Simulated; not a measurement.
## Sr: pressure against volume scale

Periodic Kohn-Sham DFT of a crystal at fixed atoms, scaled to volume_scale times the given cell; pressure positive in compression, energy less spherical unpolarised free atoms, largest_vzz the field gradient of largest size among the nuclei. The results are calculated, by an electronic-structure code.

The cell before it is scaled or strained (space group P6_3/mmc, No. 194):
```
cell vectors (Å)
   4.3100     0.0000     0.0000
  -2.1550     3.7326     0.0000
   0.0000     0.0000     7.0500
atoms (fractions of the cell vectors)
Sr  0.33333  0.66667  0.25000
Sr  0.66667  0.33333  0.75000
```

Settings of every row: method frozen-core PAW; functional PBE; relativity scalar; k mesh 10x10x5; filling fermi-dirac; smearing width 0.08 eV; wave cutoff 420 eV; paw set soft_2.

Atom start moment: 0 on all atoms.

Limits: no gap: field gradients move with the k mesh.

```csv
row,volume scale,V (Å³/atom),pressure (GPa),largest V_zz (1e21 V/m^2)
1,0.96,54.44,0.185,-0.466
2,0.98,55.574,-0.058,-0.476
3,1,56.708,-0.281,-0.482
4,1.02,57.843,?,?
5,1.04,58.977,-0.677,-0.478
```

Question: what pressure should row 4 give?

Worked fit of pressure. Take u = (V_r/V)^(2/3) − 1 with V_r = 56.141 Å³ an atom, which is twice the finite (Eulerian) strain; such expansions in the strain, on which the Birch-Murnaghan equation of state is built, carry the rest volume and the bulk modulus. The shown rows have u = 0.02072, 0.00679, -0.00668, -0.03232. Least squares give pressure = −0.1717 + 16.594 × u + 29.77 × u² GPa; a straight line predicts inner rows, each left out in turn, worse (root mean square 0.013 against 0.00065 GPa). All shown rows lie on it to the printed digit. The pressure vanishes at u = 0.0102, or V = 55.3 Å³ an atom, and there the bulk modulus at fixed shape and fractions is B = −V dP/dV = (2/3)(1 + u) dP/du = 11.6 GPa. Letting shape and atoms relax would as a rule lower it, by much in layered, chain or molecular crystals. The withheld row has u = -0.01971, so the fit gives −0.1717 + 16.594 × (-0.01971) + 29.77 × (-0.01971)² = -0.487 GPa.

The calculation gave -0.487 GPa. The fit meets it to the printed digit.

The other values of row 4: largest V_zz -0.482 1e21 V/m^2.

Run times: 5 timed runs behind this (inputs of 2 atoms) took 3.6 to 14 s of wall time each (median 4.5 s), on one thread (processor not recorded). Launch command: `dft run input.yaml --threads 1 --pin off --max-ram 2048MiB --backend cpu --events-out ev --progress --plain --runs-dir out`. The program was a development build.
